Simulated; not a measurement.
Runs of the program on TiO2 (Anatase). It takes space group I4_1/amd (No. 141, tetragonal). The conventional cell has a = 3.784 Å, b = 3.784 Å, c = 9.515 Å, α = 90.00°, β = 90.00°, γ = 90.00°. Ti (site symmetry -4m2) has 6 O at 1.93 to 1.98 Å as nearest neighbours. Around O (site symmetry 2mm) lie 3 Ti at 1.93 to 1.98 Å.

```csv
level,gap on the mesh (eV),pressure (GPa),largest force (eV/Å)
PBEsol,2.08,-1.1,0.01
r2SCAN,2.51,(b),0.01
PBE,2.13,5.2,(a)
LDA,2.03,-6.5,0.12
```

Alike in all rows: task band structure; potentials or basis all-electron LAPW, scalar-relativistic; no spin polarisation; cell as given; k mesh 10 × 10 × 10; cutoff (eV) 384; smearing fermi-dirac 0.05 eV; basis error allowed 0.002 eV/atom.

Estimate the missing entries.

(a) 0.11; (b) 0.4.

Time and hardware: 4 timed runs behind this (inputs of 6 atoms) took 47 to 53 s of wall time each, on 4 threads of Arm Neoverse V1. The hosts were shared, and the program was a development build.
